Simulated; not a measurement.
# HfBe2: a single-point run

Aim: a sound single-point run of HfBe2. The structure is shown as the input types it.

Method: DFT, r2SCAN, all-electron LAPW, scalar-relativistic.

### Step 1. Starting point

Symmetry: P6/mmm, No. 191, hexagonal system. Conventional cell: a = 3.780 Å, b = 3.780 Å, c = 3.170 Å, α = 90.00°, β = 90.00°, γ = 120.00°. Hf (site symmetry 6/mmm) has 12 Be at 2.70 Å as nearest neighbours. Be (site symmetry -6m2) is surrounded by 3 Be at 2.18 Å.

Coordinates:

```
CELL_PARAMETERS angstrom
3.77950 0.00000 0.00000
-1.88975 3.27314 0.00000
0.00000 0.00000 3.16996
ATOMIC_POSITIONS crystal
Hf 0.00000 0.00000 0.00000
Be 0.33333 0.66667 0.50000
Be 0.66667 0.33333 0.50000
```

### Step 2. The calculation

input.yaml

```yaml
crystal:
  lattice:
    - [3.7795013321, 0.0, 0.0]
    - [-1.889750666, 3.2731441672, 0.0]
    - [0.0, 0.0, 3.1699582]
  atoms:
    - { symbol: Hf, position: [0.0, 0.0, 0.0] }
    - { symbol: Be, position: [0.3333333333, 0.6666666667, 0.5] }
    - { symbol: Be, position: [0.6666666667, 0.3333333333, 0.5] }
kpoints:
  mp_grid: { grid: [11, 11, 12] }
  band_path:
    path:
      - [0.0, 0.0, 0.0]
      - [0.5, 0.0, 0.0]
      - [0.3333333333, 0.3333333333, 0.0]
      - [0.0, 0.0, 0.0]
      - [0.0, 0.0, 0.5]
      - [0.5, 0.0, 0.5]
      - [0.3333333333, 0.3333333333, 0.5]
      - [0.0, 0.0, 0.5]
      - [0.5, 0.0, 0.5]
    npoints: 14
scf:
  occupations: { method: fermi_dirac, width: 0.08 }
  convergence: { dr2_threshold: 1.0e-14 }
  max_iter: 60
hamiltonian:
  xc: r2scan
  pseudopotentials: { kind: all_electron, lapw: { basis_error: 0.001 } }
output:
  forces: true
  stress: true
  eigenvalues: true
  populations: true
```

On the command line:

```bash
$ dft run input.yaml --threads 1 --pin off --max-ram 4096MiB --backend cpu --events-out ev --progress --plain --runs-dir out
```

Q: Will this input give a usable result? If not, why, and what should change?

The run converged and reported no error. Convergence says nothing about whether the input makes sense.

Look at the input: scf.convergence.dr2_threshold is 1.0e-14. What could go wrong: threshold needlessly tight. Once met, so tight a threshold does no harm; it costs cycles.

To check: delete scf.convergence.dr2_threshold (the default then holds).

Timing: of two timed runs behind this (inputs of 3 atoms), the shorter took 31 s of wall time and the longer 41 s, on one thread of Arm Neoverse V2. The hosts were shared, and the program was a development build.
